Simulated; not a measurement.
EuPtGe₃

**What was measured.** A measured cell of tetragonal EuPtGe3 (space group I4mm) at 293 K, from the Crystallography Open Database (2006), has a, c = 4.463, 10.062 Å and 20.05 Å³/atom.

Computed with an electronic-structure code (plane waves, PAW, 420 eV cutoff): PBE, scalar-relativistic, collinear spin, 10×10×10 k-mesh, Gaussian smearing of 0.05 eV; PAW files: the program's generated set soft_2.

Space group I4mm (No. 107). a = 4.513 Å, b = 4.513 Å, c = 10.113 Å, α = 90.00°, β = 90.00°, γ = 90.00°
| atom | site | symmetry | x | y | z |
| --- | --- | --- | --- | --- | --- |
| Eu | 2a | 4mm | 0.5000 | 0.5000 | 0.4982 |
| Ge | 2a | 4mm | 0.0000 | 0.0000 | 0.4046 |
| Ge | 4b | 2mm. | 0.0000 | 0.5000 | 0.2575 |
| Pt | 2a | 4mm | 0.5000 | 0.5000 | 0.1479 |

The chain of runs began from a measured cell (COD), expanded in volume.

Magnetic state: ferromagnetic, site spin moments Eu 6.76 μB.

The cell above was scaled in volume, and shape and atoms were relaxed at each volume within its symmetry. Energies are counted from the cell above.

The cell is relaxed to zero pressure at this level.

```json
{"V (Å³/atom)": "19.777", "ΔE (meV/atom)": "9.27", "P from the stress (GPa)": "3.78"}
{"V (Å³/atom)": "20.189", "ΔE (meV/atom)": "2.19", "P from the stress (GPa)": "1.76"}
{"V (Å³/atom)": "20.602", "ΔE (meV/atom)": "0.00", "P from the stress (GPa)": "-0.03"}
{"V (Å³/atom)": "21.014", "ΔE (meV/atom)": "2.16", "P from the stress (GPa)": "-1.62"}
{"V (Å³/atom)": "21.426", "ΔE (meV/atom)": "8.17", "P from the stress (GPa)": "-3.03"}
{"V (Å³/atom)": "22.044", "ΔE (meV/atom)": "23.49", "P from the stress (GPa)": "-4.86"}
{"V (Å³/atom)": "22.662", "ΔE (meV/atom)": "45.25", "P from the stress (GPa)": "-6.38"}
```

Task: Do the energies and the pressures agree? Compare −ΔE/ΔV between neighbouring points (1 meV/Å³ = 0.1602 GPa) with the mean of their pressures.

Result: 
| interval (Å³/atom) | −ΔE/ΔV (GPa) | mean P (GPa) |
| --- | --- | --- |
| 19.78 to 20.19 | 2.8 | 2.8 |
| 20.19 to 20.60 | 0.9 | 0.9 |
| 20.60 to 21.01 | -0.8 | -0.8 |
| 21.01 to 21.43 | -2.3 | -2.3 |
| 21.43 to 22.04 | -4.0 | -3.9 |
| 22.04 to 22.66 | -5.6 | -5.6 |
They differ by 0.03 GPa at most.

Task: What do the two routes give for V0, B0 and B0′?

Result: A third-order Birch–Murnaghan fit of the energies: V0 = 20.59 Å³/atom, B0 = 85 GPa, B0′ = 5.0. A polynomial of P in ln V, with B = −dP/d ln V at P = 0: V0 = 20.59 Å³/atom, B0 = 84 GPa, B0′ = 4.9.

B0·V0 = 84.5 GPa × 20.59 Å³ = 10.87 eV/atom sets the scale: near the minimum ΔE ≈ ½ B0 V0 x², with x = V/V0 − 1, and a pressure of 0.8 GPa squeezes the volume by about 1 %. At the ends of the curve: x = −4.0 % predicts 8.6 meV/atom and the run gives 9.3; x = +10.0 % predicts 54.7 meV/atom and the run gives 45.2. The curve is steeper than the parabola on the compressed side and flatter on the expanded side: the bulk modulus rises with pressure.

**Against experiment.** PBE gives 4.513, 10.113 Å and 20.60 Å³/atom, +2.8 % in volume (+0.9 % in length) from the database's cell. PBE usually overestimates volumes by a few per cent. Spin–orbit coupling, left out, also moves the volume of such heavy elements' compounds.

Without a U the 4f levels of Eu lie too near the Fermi level, so their share of the states there, and what hangs on it, is overstated. Scalar-relativistic only: spin–orbit splittings of the heavy atoms' levels are missing. The run wasn't fully tested for a lower electronic state. Site moments are of spin, integrated over atomic spheres. The run is a metal.

The close match between energy differences and stresses shows that the equation of state is numerically consistent, so the fitted bulk modulus is well determined within this model. The Eu spin moment of 6.76 μB points to divalent Eu with a half-filled 4f shell. This large ion probably acts mainly as an electron donor and spacer, while covalent Pt–Ge and Ge–Ge bonding supplies much of the stiffness. The curve's asymmetry follows from short-range repulsion, which rises steeply on compression, whereas bonding weakens gradually on expansion.

The excess over the measured volume isn't isotropic: a is overestimated proportionally more than c. Because the measurement was made at 293 K and the calculation is static, thermal expansion hides part of the overestimate, and the calculated bulk modulus should likewise lie somewhat above its room-temperature counterpart within the same model. The ferromagnetic alignment isn't evidence for the ground-state order, since no antiferromagnetic arrangement was compared and EuPtGe₃ is known to order antiferromagnetically at low temperature.

Timing: 7 of the runs behind this (inputs of 5 atoms) needed 2.8 to 3.7 min of wall time each (median 3 min), on 4 threads of Arm Neoverse V1. Launch command: `dft run input.yaml --threads 4 --pin off --max-ram 7168MiB --backend cpu --events-out ev --progress --plain --runs-dir out`. The hosts were shared with other jobs. The program was a development build.
